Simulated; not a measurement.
## In2Au: the effect of functional

The system is In2Au.

```
Au In
1.0
     0.00000    3.20706    3.20706
     3.20706    0.00000    3.20706
     3.20706    3.20706    0.00000
Au In
1 2
Direct
  0.00000 0.00000 0.00000
  0.75000 0.75000 0.75000
  0.25000 0.25000 0.25000
```

The cell isn't the ideal one: volume scaled by 0.96.

Alike in all runs:

| Item | Value |
| --- | --- |
| Program | unnamed code |
| Task | single point |
| Potentials or basis | built-in PAW |
| k mesh | 7 × 7 × 7 |
| Occupations | fermi-dirac, width 0.05 eV |
| Spin | no spin polarisation |

**Question.** One run gave: pressure 4.8 GPa. Which functional did it use?
A. PBEsol
B. LDA
C. PBE
D. r2SCAN

**Answer.** A.

| functional | cutoff | pressure (GPa) |
| --- | --- | --- |
| LDA | 420 eV (not typed: the program's choice for these potentials) | 2.2 |
| PBE | 420 eV (not typed: the program's choice for these potentials) | 9.8 |
| PBEsol | 420 eV (not typed: the program's choice for these potentials) | 4.8 |
| r2SCAN | 500 eV (not typed: the program's choice for these potentials) | 6.2 |

Caveats: the PAW data sets come from PBE, with cores solved anew for the run's functional, which leaves a small shift of forces and pressure (some runs).

Wall time of the runs with 3 atoms in the input: PBEsol single point, 0.86 s on 2 threads; PBE single point, 1 s on 2 threads; LDA single point, 1.9 s on one thread; r2SCAN single point, 2.2 s on 2 threads. They ran on Intel Xeon Platinum 8488C (Sapphire Rapids) or Intel Xeon at 2.3 GHz. Each time covers all that its run computed. The hosts were shared with other jobs. The program was a development build.
